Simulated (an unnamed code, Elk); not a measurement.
Density of states of SrCd

```
Sr Cd
1.0
     4.00300    0.00000    0.00000
     0.00000    4.00300    0.00000
     0.00000    0.00000    4.00300
Sr Cd
1 1
Direct
  0.50000 0.50000 0.50000
  0.00000 0.00000 0.00000
```

The cell is COD entry 2310286, as deposited and not checked against the literature; nothing was relaxed.

Level of theory: DFT, PBE, all-electron APW+lo, Dirac cores, scalar-relativistic bands (Elk 11.2.3 with local patches).

Settings: a Γ-centred 7×7×7 k mesh, Fermi–Dirac smearing of 0.0544 eV, R·Kmax = 8 on the mean sphere radius, lmax = 10, no spin polarisation; local orbitals for empty d or f shells were added to the species files; the unnamed code's LAPW agrees with Elk's plain run of this crystal in finding no gap (where the two part, Elk's levels and gaps are left out).

States per eV and cell, averaged over 0.6 eV, from -5.5 to 3.5 eV, with energies (bin centres) from the Fermi level; empty bins are left out. The partial columns, the largest 5 alone, are parts inside the muffin-tin spheres by angular momentum, or the part between the spheres (interstitial), summed over atoms of an element.

```
E (eV)  total  interstitial  Sr d  Cd p  Cd s  Sr p
  -5.3   0.18          0.12  0.00  0.00  0.05  0.00
  -4.8   0.38          0.23  0.00  0.00  0.12  0.01
  -4.2   0.64          0.38  0.01  0.01  0.21  0.02
  -3.6   1.16          0.65  0.03  0.02  0.41  0.03
  -3.0   0.80          0.43  0.04  0.01  0.29  0.01
  -2.4   0.22          0.12  0.01  0.01  0.08  0.00
  -1.9   0.24          0.16  0.01  0.03  0.03  0.00
  -1.3   0.54          0.38  0.03  0.07  0.02  0.01
  -0.7   1.50          1.04  0.12  0.22  0.03  0.03
  -0.1   1.55          1.05  0.16  0.23  0.03  0.04
   0.5   1.32          0.87  0.16  0.20  0.01  0.04
   1.0   1.26          0.79  0.25  0.14  0.02  0.03
   1.6   1.18          0.71  0.26  0.10  0.05  0.02
   2.2   2.73          1.59  0.72  0.20  0.08  0.04
   2.8   2.36          1.31  0.70  0.23  0.02  0.04
   3.3   1.43          0.79  0.42  0.11  0.02  0.03
```

(1) Which of the resolved shells contributes most within 0.3 eV of the Fermi level?

Answers

(1) Cd p, with 15 % of all states there; Sr d follows with 11 %.

Wall time with 2 atoms in the input: unnamed code, 27 s on one thread (processor not recorded). Time covers all that its run computed. Some hosts were shared, so times are rough. The unnamed code was a development build.
